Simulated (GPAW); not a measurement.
# Cd2SeS in GPAW: further runs

The runs below take Cd2SeS through single point, with r2SCAN, vdW-DF-cx, BEEF-vdW.

All numbers are computed with GPAW 26.7.0; they aren't measurements. Logs are shortened: lines on timing, memory, paths and dates and some standing lists are left out, and cuts for length are marked. The log counts tension as positive stress, the text compression.

### 1 The cell of the first run

The cell holds a slab with vacuum, 8 atoms: a = 4.298 Å, b = 4.298 Å, c = 26.438 Å, α = 90.00°, β = 90.00°, γ = 120.00°.

### 2 Single point, r2SCAN (the (0 0 1) slab of Cd2SeS, cut from the database cell, not relaxed)

run.py

```python
import numpy as np
from ase.dft.bandgap import bandgap
from ase.io import read, write
from gpaw import GPAW, PW

atoms = read('Cd2SeS.xyz')
atoms.pbc = (True, True, False)

calc = GPAW(mode=PW(450),
            xc='MGGA_X_R2SCAN+MGGA_C_R2SCAN',
            kpts={'size': (7, 7, 1), 'gamma': True},
            occupations={'name': 'fermi-dirac', 'width': 0.05},
            nbands=57,
            convergence={'density': 1e-05, 'energy': 1e-05},
            maxiter=150,
            poissonsolver={'dipolelayer': 'xy'},
            txt='gpaw.txt')
atoms.calc = calc
energy = atoms.get_potential_energy()
forces = atoms.get_forces()
calc.write('gs.gpw')
write('result.traj', atoms)
print(f'Energy: {energy:.6f} eV')
print('Forces (eV/A):')
print(forces.round(4))
print('Fermi level:', round(calc.get_fermi_level(), 4), 'eV')
print(f'Gap: {bandgap(calc)[0]:.4f} eV, direct: {bandgap(calc, direct=True)[0]:.4f} eV')

v = calc.get_electrostatic_potential().mean(axis=(0, 1))
z = np.arange(len(v)) * atoms.cell[2, 2] / len(v)
ef = calc.get_fermi_level()
np.savetxt('planar.dat', np.c_[z, v], fmt='%.4f')
below, above = np.interp([1.5, atoms.cell[2, 2] - 1.5], z, v) - ef
print(f'Work functions: bottom {below:.4f} eV, top {above:.4f} eV')
print('Dipole moment:', *calc.get_dipole_moment().round(5), 'e A')
```

Cd2SeS.xyz

```xyz
8
Lattice="4.2976524075 0.0000000000 0.0000000000 -2.1488262037 3.7218761616 0.0000000000 0.0000000000 0.0000000000 26.4379349565" Properties=species:S:1:pos:R:3 pbc="T T T"
Cd     0.0000000000      0.0000000000      7.5000000000
Se     0.0000000001      2.4812507496      8.4496999411
Cd     0.0000000001      2.4812507496     11.1400083701
S      0.0000000000      0.0000000000     11.9300619564
Cd     0.0000000000      0.0000000000     14.5078730001
Se     0.0000000001      2.4812507496     15.4575729412
Cd     0.0000000001      2.4812507496     18.1478813702
S      0.0000000000      0.0000000000     18.9379349565
```

Potentials or basis: GPAW PAW data sets (gpaw-data 1.2.1), pw.

Launch:

```bash
$ OMP_NUM_THREADS=1 python run.py
```

gpaw.txt:

```text
__  _  _
 | _ |_)|_||  |
 |__||  | ||/\| - 26.7.0

Input parameters:
  mode=PW(ecut=450.00000000000006),
  convergence={'density': 1e-05, 'energy': 1e-05},
  kpts=MonkhorstPack(size=(7, 7, 1), gamma=True),
  maxiter=150,
  nbands=57,
  occupations=Occupations(name='fermi-dirac', width=0.05),
  poissonsolver=PoissonSolver(dipolelayer='xy'),
  xc=XC(name='MGGA_X_R2SCAN+MGGA_C_R2SCAN')

Diagonalizing LCAO Hamiltonian
Converting LCAO to pw mode

       S Cd

         Se

       Cd

         Cd
       S

         Se

       Cd

Atoms  # Å, Bohr magnetons
|   | symbol |        x |        y |         z |    initial magnetic moments |
|---|--------|----------|----------|-----------|-----------------------------|
| 0 |     Cd | 0.000000 | 0.000000 |  7.500000 | ( 0.0000,  0.0000,  0.0000) |
| 1 |     Se | 0.000000 | 2.481251 |  8.449700 | ( 0.0000,  0.0000,  0.0000) |
| 2 |     Cd | 0.000000 | 2.481251 | 11.140008 | ( 0.0000,  0.0000,  0.0000) |
| 3 |      S | 0.000000 | 0.000000 | 11.930062 | ( 0.0000,  0.0000,  0.0000) |
| 4 |     Cd | 0.000000 | 0.000000 | 14.507873 | ( 0.0000,  0.0000,  0.0000) |
| 5 |     Se | 0.000000 | 2.481251 | 15.457573 | ( 0.0000,  0.0000,  0.0000) |
| 6 |     Cd | 0.000000 | 2.481251 | 18.147881 | ( 0.0000,  0.0000,  0.0000) |
| 7 |      S | 0.000000 | 0.000000 | 18.937935 | ( 0.0000,  0.0000,  0.0000) |

Unit cell  # Å
| periodic |         x |        y |         z |   lengths |     angles |
|----------|-----------|----------|-----------|-----------|------------|
|      yes |  4.297652 | 0.000000 |  0.000000 |  4.297652 |  90.000000 |
|      yes | -2.148826 | 3.721876 |  0.000000 |  4.297652 |  90.000000 |
|       no |  0.000000 | 0.000000 | 26.437935 | 26.437935 | 120.000000 |

Number of symmetries: 6
Symmetry operations  # r_c * U_cc + t_c -> r_c
|   | kind |            matrix            |
|---|------|------------------------------|
| 0 |  σ   |  1, 1, 0,  0,-1, 0,  0, 0, 1 |
| 1 |  E   |  1, 0, 0,  0, 1, 0,  0, 0, 1 |
| 2 |  C3  |  0, 1, 0, -1,-1, 0,  0, 0, 1 |
| 3 |  σ   |  0,-1, 0, -1, 0, 0,  0, 0, 1 |
| 4 |  σ   | -1, 0, 0,  1, 1, 0,  0, 0, 1 |
| 5 |  C3  | -1,-1, 0,  1, 0, 0,  0, 0, 1 |

BZ-sampling:
  Number of BZ points: 49
  Number of IBZ points: 8

  Monkhorst-Pack size: [7, 7, 1]
  Monkhorst-Pack shift: [0, 0, 0]

K-points  # in reciprocal-cell coordinates
|   |                                coordinates |     weight |
|---|--------------------------------------------|------------|
| 0 | (  0.00000000,   0.00000000,   0.00000000) | 0.02040816 |
| 1 | (  0.14285714,   0.00000000,   0.00000000) | 0.12244898 |
| 2 | (  0.28571429,  -0.14285714,   0.00000000) | 0.12244898 |
| 3 | (  0.28571429,   0.00000000,   0.00000000) | 0.12244898 |
| 4 | (  0.42857143,  -0.14285714,   0.00000000) | 0.24489796 |
| 5 | (  0.42857143,   0.00000000,   0.00000000) | 0.12244898 |
| 6 | (  0.42857143,   0.28571429,   0.00000000) | 0.12244898 |
| 7 | (  0.42857143,   0.42857143,   0.00000000) | 0.12244898 |

Plane wave coefficients: 9223
Cutoff: 450.00000000000006 eV

Spin-components: 1 (collinear spins)
Bands:           57
Projectors:      44
Spin-degeneracy: 2
Datatype:        complex128

Parallelization:
  kpt:    1
  domain: 1
  band:   1

Density:
  Valence electrons: 72.0
  Components: 1
  Grid points: [ 24  24 135]
  Charge: 0.0  # |e|

Potential:
  Grid points: [ 24  24 135]

species:
  Cd:
    name:    Cadmium
    Z:       48.0
    valence: 12
    core:    36
    charge:  0.0  # [|e|]
    compensation charges:
      type: gauss
      rc: 0.38  # [Å]
      lmax: 2
    cutoffs:
      filter: 2.12  # [Å]
      core: 2.62  # [Å]
    projectors
    | kind |    occ | energy [eV] | rcut [Å] |
    |------|--------|-------------|----------|
    |   5s |  2.000 |      -5.655 |    1.191 |
    |   5p |  0.000 |      -1.186 |    1.228 |
    |   4d | 10.000 |     -11.739 |    1.164 |
    |    s |        |      21.556 |    1.191 |
    |    p |        |      26.026 |    1.228 |
    |    d |        |      15.473 |    1.164 |

    Using partial waves for Cd as LCAO basis

  Se:
    name:    Selenium
    Z:       34.0
    valence: 6
    core:    28
    charge:  0.0  # [|e|]
    compensation charges:
      type: gauss
      rc: 0.27  # [Å]
      lmax: 2
    cutoffs:
      filter: 1.77  # [Å]
      core: 2.67  # [Å]
    projectors
    | kind |    occ | energy [eV] | rcut [Å] |
    |------|--------|-------------|----------|
    |   4s |  2.000 |     -17.277 |    0.847 |
    |   4p |  4.000 |      -6.512 |    1.005 |
    |    s |        |       9.935 |    0.847 |
    |    p |        |      20.699 |    1.005 |
    |    d |        |       0.000 |    0.847 |

    Using partial waves for Se as LCAO basis

  S:
    name:    Sulfur
    Z:       16.0
    valence: 6
    core:    10
    charge:  0.0  # [|e|]
    compensation charges:
      type: gauss
      rc: 0.24  # [Å]
      lmax: 2
    cutoffs:
      filter: 1.77  # [Å]
      core: 1.66  # [Å]
    projectors
    | kind |    occ | energy [eV] | rcut [Å] |
    |------|--------|-------------|----------|
    |   3s |  2.000 |     -17.254 |    0.974 |
    |   3p |  4.000 |      -7.008 |    0.979 |
    |    s |        |       9.957 |    0.974 |
    |    p |        |      20.203 |    0.979 |
    |    d |        |       0.000 |    0.900 |

    Using partial waves for S as LCAO basis

Reference energy: -762614.777402  # eV

eigensolver:
  PPCG
  Converge bands: occupied
  niter=2

density mixing:
  MSR1-Mixer
  Pratt-step length: 0.05
  Maximum mixing coefficient: 0.75
  Old densities: 10
  SVD Regularization: 0.005
  Good broyden scale: 1.0
  Trust region scale: 1.0
  Backstep threshold: 4.0
  History deletion threshold: 6.0
  Fourier metric: weight=20.0, sigma=0.015

occupation numbers:
  Fermi-Dirac:
    width: 0.0500  # eV

<gpaw.new.pw.poisson.DipoleLayerPWPoissonSolver object>
xc functional:
  name: MGGA_X_R2SCAN+MGGA_C_R2SCAN with 2 nearest neighbor stencil

convergence criteria:
[... 6 lines left out ...]
|iter     | |      energy | eigst |  dens |
|---------|-|-------------|-------|-------|
|iter:   1| | -115.792136 | -0.42 |       |
|iter:   2| | -105.129526 | -1.08 | -1.15 |
|iter:   3| | -142.620175 | -0.26 | -1.14 |
|iter:   4| |-2168.642931 | +2.50 | -0.62 |
|iter:   5| |  -81.230388 | +2.05 | +0.03 |
|iter:   6| |  -83.927344 | +1.90 | -0.31 |
|iter:   7| | -103.822386 | +1.01 | -0.90 |
|iter:   8| | -104.887750 | -0.14 | -1.29 |
|iter:   9| | -104.849890 | -1.68 | -1.43 |
|iter:  10| | -104.647745 | -2.27 | -1.44 |
|iter:  11| | -104.650365 | -2.22 | -1.58 |
|iter:  12| | -104.482851 | -2.48 | -1.41 |
|iter:  13| | -104.623628 | -2.68 | -1.76 |
|iter:  14| | -104.559784 | -2.78 | -1.44 |
|iter:  15| | -104.486816 | -2.72 | -1.84 |
|iter:  16| | -104.493495 | -2.48 | -1.88 |
|iter:  17| | -104.292656 | -3.01 | -1.91 |
|iter:  18| | -104.215570 | -3.55 | -2.05 |
|iter:  19| | -104.214588 | -3.41 | -2.33 |
|iter:  20| | -104.224119 | -3.91 | -2.65 |
|iter:  21| | -104.227986 | -4.18 | -2.11 |
|iter:  22| | -104.213423 | -4.27 | -2.51 |
|iter:  23| | -104.224800 | -4.62 | -2.50 |
|iter:  24| | -104.215372 | -4.87 | -2.64 |
|iter:  25| | -104.216424 | -5.59 | -3.77 |
|iter:  26| | -104.215994 | -6.66 | -3.53 |
|iter:  27| | -104.215693 | -7.29 | -3.94 |
|iter:  28| | -104.215867c| -7.41c| -4.54 |
|iter:  29| | -104.215727c| -8.23c| -4.20 |
|iter:  30| | -104.215742c| -7.59c| -5.32c|

Converged in 30 steps
Energy contributions relative to reference atoms: (reference = -762614.777402)

Energy contributions:
  Kinetic:          89.082847
  Coulomb:         -80.909315
  Zero:             -0.135229
  External:          0.000000
  Xc:             -112.230952
  Entropy:          -0.046185
  Spinorbit:         0.000000
  ----------------------------
  Free energy:    -104.238834
  Extrapolated:   -104.215742

dipole moment: (-32.910039, -45.224523, -0.368807)  # |e|*Ang

Fermi level: -0.490
Eigenvalues  # (at kpt = [0.000, 0.000, 0.000])
| band index |      eig [eV] | occ [0-2] |
|------------|---------------|-----------|
|          0 |       -15.133 |     2.000 |
|        ... |               |           |
|         27 |        -2.817 |     2.000 |
|         28 |        -2.817 |     2.000 |
|         29 |        -2.285 |     2.000 |
|         30 |        -2.285 |     2.000 |
|         31 |        -1.371 |     2.000 |
|         32 |        -0.921 |     2.000 |
[... 8 lines left out ...]
|         41 |         2.978 |     0.000 |
|         42 |         4.402 |     0.000 |
|        ... |               |           |
|         56 |         8.040 |     0.000 |

No gap
No difference between direct/indirect transitions
vacuum-level: 4.613  # V
Workfunctions: 7.190, 3.017 eV (top, bottom)

Forces  # eV/Ang
|        x |        y |        z |
|----------|----------|----------|
|  0.00000 |  0.00000 |  0.54330 |  # Cd   0
| -0.00000 | -0.00000 | -0.76219 |  # Se   1
| -0.00000 |  0.00000 |  0.67668 |  # Cd   2
|  0.00000 |  0.00000 | -0.57864 |  # S    3
|  0.00000 |  0.00000 |  0.51254 |  # Cd   4
| -0.00000 | -0.00000 | -0.55417 |  # Se   5
| -0.00000 |  0.00000 |  0.67994 |  # Cd   6
|  0.00000 |  0.00000 | -0.50845 |  # S    7

# Writing to gs.gpw (mode='')
```

Run time: 15 min. Hardware: 1 thread of Arm Neoverse V1, shared host; peak memory 0.53 GiB.

What came out:

- Free energy: -104.2388 eV
- Largest force: 0.762 eV/Å
- Band gap on the k mesh: none (metal or under the smearing width)
- Dipole across the slab: -0.37 e·Å
- Work function of the upper face: 7.19 eV
- Work function of the lower face: 3.02 eV

Forces in eV/Å, atoms in the order of the input:
```
Cd   0.000  0.000  0.543
Se   0.000  0.000 -0.762
Cd   0.000  0.000  0.677
S    0.000  0.000 -0.579
Cd   0.000  0.000  0.513
Se   0.000  0.000 -0.554
Cd   0.000  0.000  0.680
S    0.000  0.000 -0.508
```

Caveat: the PAW data sets were made with another functional, which shifts forces and pressure a little.

### 3 Single point, vdW-DF-cx (the (0 0 1) slab of Cd2SeS, cut from the database cell, not relaxed)

run.py, as its differences from that of step 2:

```diff
@@ -9,3 +9,3 @@
 calc = GPAW(mode=PW(450),
-            xc='MGGA_X_R2SCAN+MGGA_C_R2SCAN',
+            xc={'name': 'vdW-DF-cx', 'backend': 'libvdwxc'},
             kpts={'size': (7, 7, 1), 'gamma': True},
```

Cd2SeS.xyz is that of step 2.

Potentials or basis: GPAW PAW data sets (gpaw-data 1.2.1), pw.

Launch:

```bash
$ OMP_NUM_THREADS=1 python run.py
```

Wall time 14 min (1 thread of Arm Neoverse V1, shared host); peak memory 0.49 GiB.

Results (log left out):

```
Free energy                     : 242.2423 eV
Largest force                   : 0.641 eV/Å
Band gap on the k mesh          : none (metal or under the smearing width)
Dipole across the slab          : -0.34 e·Å
Work function of the upper face : 6.97 eV
Work function of the lower face : 3.18 eV
```

Forces in eV/Å, atoms in the order of the input:
```
Cd   0.000  0.000  0.473
Se   0.000  0.000 -0.641
Cd   0.000  0.000  0.619
S    0.000  0.000 -0.514
Cd   0.000  0.000  0.410
Se   0.000  0.000 -0.475
Cd   0.000  0.000  0.563
S    0.000  0.000 -0.438
```

Levels at points of the mesh, in eV from the Fermi level:
```
           k point  band 33  band 34  band 35  band 36  band 37  band 38  band 39  band 40
(0.00, 0.00, 0.00)    -0.37    -0.37    -0.11     0.18     0.18     0.99     1.03     1.65
```

Caveat: the PAW data sets were made with another functional, which shifts forces and pressure a little.

### 4 Single point, BEEF-vdW (the (0 0 1) slab of Cd2SeS, cut from the database cell, not relaxed)

run.py, as its differences from that of step 3:

```diff
@@ -9,3 +9,3 @@
 calc = GPAW(mode=PW(450),
-            xc={'name': 'vdW-DF-cx', 'backend': 'libvdwxc'},
+            xc={'name': 'BEEF-vdW', 'backend': 'libvdwxc'},
             kpts={'size': (7, 7, 1), 'gamma': True},
```

Cd2SeS.xyz is that of step 3.

Launch:

```bash
$ OMP_NUM_THREADS=1 python run.py
```

Run time: 5.5 min. Hardware: 1 thread of Arm Neoverse V1, shared host; peak memory 0.49 GiB.

The run converged. Its results:

* Free energy: -865.3079 eV
* Largest force: 0.682 eV/Å
* Band gap on the k mesh: none (metal or under the smearing width)
* Dipole across the slab: -0.35 e·Å
* Work function of the upper face: 7.16 eV
* Work function of the lower face: 3.24 eV

Forces on the atoms (eV/Å):
```
Cd   0.000  0.000  0.182
Se   0.000  0.000 -0.654
Cd   0.000  0.000  0.642
S    0.000  0.000 -0.546
Cd   0.000  0.000  0.411
Se   0.000  0.000 -0.468
Cd   0.000  0.000  0.682
S    0.000  0.000 -0.251
```

Levels at points of the mesh, in eV from the Fermi level:
```tsv
k point	band 32	band 33	band 34	band 35	band 36	band 37	band 38	band 39	band 40	band 41
(0.00, 0.00, 0.00)	-0.92	-0.38	-0.38	-0.12	0.16	0.16	1.09	1.49	1.99	2.84
```

Caveat: the PAW data sets were made with another functional, which shifts forces and pressure a little.

### 5 The runs side by side

| level | gap on the mesh (eV) | largest force (eV/Å) | work function (eV) |
| --- | --- | --- | --- |
| r2SCAN | none | 0.76 | 7.19 |
| vdW-DF-cx | none | 0.64 | 6.97 |
| BEEF-vdW | none | 0.68 | 7.16 |

Alike in all rows: task single point; potentials or basis GPAW PAW data sets (gpaw-data 1.2.1), pw; no spin polarisation; cell the (0 0 1) slab of Cd2SeS, cut from the database cell, not relaxed; k mesh 7 × 7 × 1; cutoff (eV) 450; smearing fermi-dirac 0.05 eV.

Caveats: the PAW data sets were made with another functional, which shifts forces and pressure a little.

Absolute energies hang on the potentials; compare differences alone.
